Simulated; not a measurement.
Crystal: EuZn2P2.

```xyz
5
Lattice="4.0642 0.0000 0.0000 -2.0321 3.5197 0.0000 0.0000 0.0000 6.9107" Properties=species:S:1:pos:R:3 pbc="T T T"
Eu    0.0000    0.0000    0.0000
Zn    0.0000    2.3465    4.3818
Zn    2.0321    1.1732    2.5289
P     0.0000    2.3465    1.8675
P     2.0321    1.1732    5.0432
```

The cell is a database's computed one.

| Item | Value |
| --- | --- |
| Program | unnamed code |
| Task | single point |
| Functional | PBEsol |
| Potentials or basis | built-in PAW |
| Cutoff | 420 eV (not typed: the program's choice for these potentials) |
| k mesh | 8 × 8 × 4 |
| Occupations | fermi-dirac, width 0.05 eV |
| Spin | collinear spin, ferromagnetic start |
| Starting moments | [7.0, 0.0, 0.0, 0.0, 0.0] μB |

On this cell: pressure -3.2 GPa; largest force 0.138 eV/Å; net moment 6.99 μB per cell; site moments Eu +6.72; Zn +0.00; P -0.02 μB; band gap on the k mesh none (metal or under the smearing width).

The same run follows on a disturbed copy (atoms moved at random, drawn with an rms of 0.05 Å):

```
CELL_PARAMETERS angstrom
4.06419 0.00000 0.00000
-2.03209 3.51969 0.00000
0.00000 0.00000 6.91073
ATOMIC_POSITIONS crystal
Eu 0.99415 0.99966 0.00126
Zn 0.33382 0.66413 0.62819
Zn 0.65768 0.33289 0.36414
P 0.32828 0.66601 0.27013
P 0.66382 0.31719 0.72741
```

Task: What does the disturbed cell give?

Result: The energy (extrapolated to zero smearing) moves by +3.7 meV/atom; pressure -3.0 GPa; largest force 0.377 eV/Å; net moment 6.99 μB per cell; site moments Eu +6.71; Zn +0.00, +0.01; P -0.02 μB; band gap on the k mesh none (metal or under the smearing width).

Forces in eV/Å, atoms in the order of the input:
```
Eu   0.073 -0.076 -0.147
Zn   0.031 -0.210  0.207
Zn   0.085  0.000  0.011
P   -0.067 -0.015 -0.262
P   -0.123  0.301  0.191
```

Stress tensor (GPa, compression positive):
```
-3.03 -0.06  0.17
-0.06 -2.64  0.02
 0.17  0.02 -3.40
```

Caveats: spin-orbit coupling is left out, which moves the levels of the heavy elements; a cell with one magnetic atom can't hold antiferromagnetic order, which such compounds often take; without U or exact exchange the f levels are misplaced, which can close gaps and shift moments and volumes; the PAW data sets come from PBE, with cores solved anew for the run's functional, which leaves a small shift of forces and pressure.

Of two timed runs behind this (PBEsol single point; inputs of 5 atoms), the shorter took 18 s of wall time and the longer 1.7 min, on one thread of Intel Xeon at 2.3 GHz. Launch command: `dft run input.yaml --threads 1 --pin off --max-ram 3584MiB --backend cpu --events-out ev --progress --plain --runs-dir out`. The hosts were shared, and the program was a development build.
